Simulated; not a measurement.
All numbers below come from DFT PBE, scalar-relativistic, plane waves, PAW. Settings: cutoff 420 eV, Γ-centred meshes spaced at most about 0.3 Å⁻¹, and about 0.25 Å⁻¹ or finer for metals (2π included), Gaussian smearing. No spin polarisation.

Temperature and zero-point effects are left out.

Two relaxed structures of CaHg:

A.

```yaml
crystal:
  lattice:
    - [4.09215, 0.00000, 0.00000]
    - [-2.04607, 3.54390, 0.00000]
    - [0.00000, 0.00000, 4.28064]
  atoms:
    - { symbol: Ca, position: [0.00000, 0.00000, 0.00000] }
    - { symbol: Hg, position: [0.66667, 0.33333, 0.50000] }
```

B.

```yaml
crystal:
  lattice:
    - [0.00000, 3.16600, 3.16600]
    - [3.16600, 0.00000, 3.16600]
    - [3.16600, 3.16600, 0.00000]
  atoms:
    - { symbol: Ca, position: [0.50000, 0.50000, 0.50000] }
    - { symbol: Hg, position: [0.00000, 0.00000, 0.00000] }
```

Question: Which would you expect to be lower, and how large is the difference?

Answer: B is lower, by 7 meV/atom. A has the tungsten carbide type, space group P-6m2 (No. 187), 31.0 Å³/atom and no gap on its mesh; B has the rock salt type, space group Fm-3m (No. 225), 31.7 Å³/atom and no gap. In A, Ca is surrounded by 6 Hg at 3.19 Å; Hg has 6 Ca at 3.19 Å. In B, around Ca lie 6 Hg at 3.17 Å; Hg is surrounded by 6 Ca at 3.17 Å. Both come from invented guesses. The lowest form computed isn't among them: it has the caesium chloride type, space group Pm-3m (No. 221), 27.5 Å³/atom, is reached from a Materials Project cell and lies 134 meV/atom below the best shown.

For metals, differences of a few meV/atom aren't resolved. These runs have no spin–orbit coupling, which can matter for Hg. Cells relaxed within their symmetry can be saddle points. Some candidate types were left out of the draw beforehand, so a known form may be missing.
